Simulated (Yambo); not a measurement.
Here is a Yambo 5.3.0 calculation.

File g0w00.in:

```
gw0
dyson
el_el_corr
rim_cut
HF_and_locXC
ppa
em1d
RandQpts= 1000000
RandGvec= 50 RL
EXXRLvcs= 102 Ry
VXCRLvcs= 102 Ry
Chimod= "HARTREE"
% BndsRnXp
 1 | 163 |
%
NGsBlkXp= 12 Ry
% LongDrXp
 1 | 1 | 1 |
%
PPAPntXp= 27.21138 eV
% GbndRnge
 1 | 163 |
%
GTermKind= "BG"
DysSolver= "n"
ExtendOut
% QPkrange
 1 | 1 | 12 | 16 |
 3 | 3 | 12 | 16 |
 8 | 8 | 12 | 16 |
%
```

File scf.in:

```
&CONTROL
  calculation = 'scf'
  prefix = 'pwscf'
  outdir = './tmp'
  pseudo_dir = './pseudo'
/
&SYSTEM
  ibrav = 0
  nat = 2
  ntyp = 2
  ecutwfc = 102
  nbnd = 20
  occupations = 'smearing'
  smearing = 'fd'
  degauss = 0.00367493
  force_symmorphic = .true.
/
&ELECTRONS
  conv_thr = 4d-10
  electron_maxstep = 120
  mixing_beta = 0.5
/
ATOMIC_SPECIES
Cd   112.4140 Cd.upf
O     15.9990 O.upf
CELL_PARAMETERS angstrom
   0.0000000000    2.3495000000    2.3495000000
   2.3495000000    0.0000000000    2.3495000000
   2.3495000000    2.3495000000    0.0000000000
ATOMIC_POSITIONS crystal
Cd     0.0000000000    0.0000000000    0.0000000000
O      0.5000000000    0.5000000000    0.5000000000
K_POINTS automatic
10 10 10 0 0 0
```

Contents of nscf.in:

```
&CONTROL
  calculation = 'nscf'
  prefix = 'pwscf'
  outdir = './tmp'
  pseudo_dir = './pseudo'
/
&SYSTEM
  ibrav = 0
  nat = 2
  ntyp = 2
  ecutwfc = 102
  nbnd = 163
  occupations = 'smearing'
  smearing = 'fd'
  degauss = 0.00367493
  force_symmorphic = .true.
/
&ELECTRONS
  conv_thr = 1d-08
  diago_full_acc = .true.
  diago_thr_init = 1d-06
/
ATOMIC_SPECIES
Cd   112.4140 Cd.upf
O     15.9990 O.upf
CELL_PARAMETERS angstrom
   0.0000000000    2.3495000000    2.3495000000
   2.3495000000    0.0000000000    2.3495000000
   2.3495000000    2.3495000000    0.0000000000
ATOMIC_POSITIONS crystal
Cd     0.0000000000    0.0000000000    0.0000000000
O      0.5000000000    0.5000000000    0.5000000000
K_POINTS automatic
4 4 4 0 0 0
```

Potentials or basis: PseudoDojo 0.4.1 SR PBE standard.

The run is started by

```sh
$ OMP_NUM_THREADS=1 pw.x -in scf.in > scf.out
$ OMP_NUM_THREADS=1 pw.x -in nscf.in > nscf.out
$ cd tmp/pwscf.save; p2y; mv SAVE ../..; cd ../..
$ OMP_NUM_THREADS=1 yambo
$ OMP_NUM_THREADS=1 yambo -F g0w00.in -J g0w00 -C g0w00_out
```

Task: Estimate the band gap on the k mesh, mean-field level.

Result: None (metal or under the smearing width).

Quasiparticle terms (eV):
```
                k point  band  Kohn-Sham level     Vxc      Σx     Σc     Z  result
  (0.000, 0.000, 0.000)    12            -1.40  -19.30  -24.25   4.98  0.70   -1.38
  (0.000, 0.000, 0.000)    13            -1.40  -19.30  -24.25   4.98  0.72   -1.38
  (0.000, 0.000, 0.000)    14            -0.44  -13.50  -13.12  -0.90  0.81   -0.86
  (0.000, 0.000, 0.000)    15            14.60   -7.74   -2.40  -5.98  0.75   14.12
  (0.000, 0.000, 0.000)    16            17.00  -12.55   -6.73  -6.13  0.56   16.83
 (0.000, 0.000, -0.500)    12            -0.05  -22.18  -26.67   4.40  0.75   -0.12
 (0.000, 0.000, -0.500)    13            -0.05  -22.18  -26.67   4.40  0.75   -0.12
 (0.000, 0.000, -0.500)    14             4.41  -11.01   -6.76  -4.59  0.82    4.13
 (0.000, 0.000, -0.500)    15             7.27  -18.05  -11.74  -5.46  0.75    7.91
 (0.000, 0.000, -0.500)    16            11.87  -11.53   -5.66  -5.90  0.83   11.84
(0.250, -0.500, -0.250)    12            -3.03  -18.20  -23.80   5.18  0.75   -3.34
(0.250, -0.500, -0.250)    13            -1.91  -19.48  -24.38   4.48  0.74   -2.23
(0.250, -0.500, -0.250)    14             5.97  -16.06  -10.42  -4.88  0.78    6.56
(0.250, -0.500, -0.250)    15             8.88  -14.46   -8.81  -5.48  0.76    9.00
(0.250, -0.500, -0.250)    16             8.88  -14.46   -8.81  -5.48  0.79    9.01
```

Caveat: the k mesh is coarse (spacing up to 0.58 Å⁻¹), so the values aren't converged; the plasmon-pole model is rough for a metal; the ground state has no gap, which makes the many-body step unreliable; this version prints the column dSc/dw multiplied by 27.2; the terminator is approximate in this version, by hundredths of an eV.

A run of the Yambo calculation behind this (2 atoms in its input) took 6.7 min of wall time on one thread of Arm Neoverse V1. The host was shared with other jobs, which can slow a run. The ground-state run before it isn't counted.
